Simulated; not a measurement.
Crystal: Ta2O5.

```
Ta O
1.0
     3.40078    0.00000    0.00000
    -0.00806    3.86025    0.00000
    -0.69986   -0.10829    8.18171
Ta O
2 5
Direct
  0.51129 0.99623 0.53826
  0.90726 0.00856 0.98015
  0.58029 0.00034 0.77399
  0.98289 0.98619 0.43012
  0.47247 0.00858 0.10143
  0.49368 0.49348 0.54791
  0.99212 0.50661 0.95813
```

The cell comes from a database or a generator and needn't be the stable form of this composition.

```yaml
Program: an electronic-structure code
Task: relaxation of cell and atoms
Functional: BLYP
Dispersion: D4
Potentials_or_basis: built-in PAW
Cutoff: "420 eV (not typed: the program's choice for these potentials)"
k_mesh: 8 × 7 × 4
Occupations: fermi-dirac, width 0.05 eV
Spin: no spin polarisation
```

At the start: volume 15.34 Å³/atom.

Where does the relaxation end?

It ends after 20 steps and the volume is 14.17 Å³/atom (-7.7 %); space group C2/m (No. 12, to 0.05 Å).

The path:
```tsv
step	energy change (eV)	largest force (eV/Å)	volume (Å³)
1	0.0000	0.2030	107.41
2	-0.0849	0.1740	102.48
3	-0.1610	0.6620	99.55
4	-0.4636	0.8941	97.82
5	-0.7910	0.8487	97.07
6	-0.8969	0.6056	98.13
7	-0.9262	0.1179	98.37
8	-0.9293	0.0094	98.43
9	-0.9294	0.0061	98.43
10	-0.9295	0.0106	98.45
11	-0.9297	0.0106	98.41
12	-0.9299	0.0142	98.46
13	-0.9298	0.0030	98.50
14	-1.0314	0.0110	98.50
15	-1.0457	0.1195	99.14
16	-1.0467	0.0250	99.10
17	-1.0466	0.0092	99.12
18	-1.0512	0.0084	99.12
19	-1.0513	0.0026	99.17
20	-1.0515	0.0027	99.17
```

Final structure:
```cif
data_structure
_symmetry_space_group_name_H-M 'P 1'
_symmetry_Int_Tables_number 1
_cell_length_a 3.8609
_cell_length_b 3.9024
_cell_length_c 6.8550
_cell_angle_alpha 90.257
_cell_angle_beta 106.228
_cell_angle_gamma 90.004
_cell_volume 99.17
loop_
_atom_site_label
_atom_site_type_symbol
_atom_site_fract_x
_atom_site_fract_y
_atom_site_fract_z
_atom_site_occupancy
Ta1 Ta 0.55993 0.97658 0.47096 1
Ta2 Ta 0.85148 0.02342 0.05190 1
O1 O 0.70568 0.00000 0.76143 1
O2 O 0.02033 0.99888 0.39176 1
O3 O 0.39110 0.00112 0.13110 1
O4 O 0.55587 0.49379 0.46457 1
O5 O 0.85559 0.50621 0.05828 1
```

Caveat: the plane-wave basis is chosen anew once the cell has moved, so the energies of steps on either side of that aren't comparable; the pressure holds a Pulay correction of +0.7 GPa for the finite cutoff; the PAW data sets come from PBE, with cores solved anew for the run's functional, which leaves a small shift of forces and pressure.

The BLYP+D4 cell relaxation behind this (7 atoms in its input) needed 5.2 min on 4 threads of Intel Xeon Platinum 8259CL (Skylake/Cascade Lake), with a peak memory of 0.75 GiB. Command: `dft run input.yaml --threads 4 --pin off --max-ram 11264MiB --backend cpu --events-out ev --progress --plain --runs-dir out`. The host was shared, and the program was a development build.
